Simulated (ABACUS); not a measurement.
CrBr2:

```xyz
3
Lattice="3.7447 -1.8311 0.0000 3.7447 1.8311 0.0000 -0.7268 0.0000 6.4659" Properties=species:S:1:pos:R:3 pbc="T T T"
Br    2.0956    0.0000    4.9579
Br    4.6669    0.0000    1.5080
Cr    0.0000    0.0000    0.0000
```

The cell is a database's computed one.

Base run:

| Item | Value |
| --- | --- |
| Program | ABACUS 3.10.1 |
| Functional | PBEsol |
| Potentials or basis | PseudoDojo NC SR 0.4.1 PBEsol standard |
| Cutoff | 1293 eV |
| Density cutoff | 5170 eV |
| Basis | plane waves |
| k mesh | 8 × 8 × 4 |
| Occupations | fermi-dirac, width 0.05 eV |
| Spin | collinear spin, ferromagnetic start |
| Starting moments | [0.0, 0.0, 3.0] μB |

Its results: band gap on the k mesh 0.40 eV, indirect (least direct gap 0.60 eV); pressure -2.3 GPa; net moment 4.00 μB per cell; largest force 0.377 eV/Å.

Problem. The run is repeated on the same cell with these changes: k mesh from 8 × 8 × 4 to 6 × 6 × 3. What comes out?

Solution. Band gap on the k mesh 0.55 eV, indirect (least direct gap 0.69 eV); pressure -2.3 GPa; net moment 4.00 μB per cell; largest force 0.378 eV/Å.

Caveats: this functional lacks dispersion, which binds the layers, so the pressure and a relaxed spacing across them are unreliable; an odd mesh through Γ misses points on the zone boundary, where band edges often lie (some runs).

Not every run made on this cell is shown here.

Wall-clock times with 3 atoms in the input: PBEsol single point, 1.9 min on 4 MPI ranks of Intel Xeon 6975P-C (Granite Rapids); PBEsol band structure, 2.7 min on 4 MPI ranks of Intel Xeon Platinum 8259CL (Skylake/Cascade Lake). Launch command: `OMP_NUM_THREADS=1 mpirun -np 4 abacus > log`. Each time covers all that its run computed. The hosts were shared with other jobs, which can slow a run.
